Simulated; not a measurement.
Convergence notes, G0W0 on K2Se (Fm-3m)

K2Se (started from an entry of an open crystallographic database), relaxed with r2SCAN; one-shot G0W0 without spin-orbit coupling. (Simulation; spin polarisation is off.)

```xyz
3
Lattice="0.0000 3.8405 3.8405 3.8405 0.0000 3.8405 3.8405 3.8405 0.0000" Properties=species:S:1:pos:R:3 pbc="T T T"
K     1.9202    1.9202    1.9202
K     5.7607    5.7607    5.7607
Se    0.0000    0.0000    0.0000
```

Gaps are read over the mesh points alone. G0W0 here is at a finite number of bands, screening cutoff and k mesh, not at the basis limit.
```
 start       potentials      frequency model   mesh  empty bands  screening cutoff (eV)  Kohn-Sham gap (eV)  G0W0 gap (eV)
r2SCAN              PAW  contour deformation  4×4×4          257                    100                2.54           3.82
r2SCAN              PAW  contour deformation  4×4×4          621                    180                2.54           3.93
r2SCAN              PAW  contour deformation  4×4×4         1205                    260                2.54           3.96
 HSE06              PAW  contour deformation  4×4×4          621                    180                3.01           4.24
   PBE              PAW  contour deformation  4×4×4          621                    180                2.15           3.70
  PBE0              PAW  contour deformation  4×4×4          621                    180                3.69           4.49
r2SCAN              PAW     Godby-Needs pole  4×4×4          621                    180                2.54           3.95
r2SCAN              PAW  contour deformation  6×6×6          184                     80                2.54           3.74
r2SCAN  norm-conserving  contour deformation  4×4×4          621                    180                2.55           3.93
```

Over the mesh points the r2SCAN gap of 2.54 eV becomes a quasiparticle gap of 3.96 eV (X to Γ), a change of +1.42 eV. Renormalisation factors Z lie between 0.76 and 0.83.

Raising bands and cutoff together moves the gap by +0.11 eV (100 to 180 eV), then +0.03 eV (180 to 260 eV); the last step is small, which bounds nothing strictly. Starting from HSE06 (3.01 eV against r2SCAN's 2.54 eV) gives 4.24 eV, +0.31 eV from G0W0@r2SCAN at the same screening cutoff. Starting from PBE (2.15 eV against r2SCAN's 2.54 eV) gives 3.70 eV, -0.23 eV from G0W0@r2SCAN at the same screening cutoff. Starting from PBE0 (3.69 eV against r2SCAN's 2.54 eV) gives 4.49 eV, +0.56 eV from G0W0@r2SCAN at the same screening cutoff. The Godby-Needs plasmon pole differs from contour deformation by +0.02 eV. Norm-conserving potentials (wave cutoff 1240 eV against 500 eV) shift the quasiparticle gap by 0.00 eV and the r2SCAN gap by +0.01 eV. r2SCAN runs take a wave cutoff of 500 eV.

Cost: 9 timed runs behind this (inputs of 3 atoms) took 22 to 93 s of wall time each (median 34 s), on one NVIDIA H100 GPU, with 2 threads of AMD EPYC 7R13 (Zen 3). The hosts were shared with other jobs. The program was a development build.
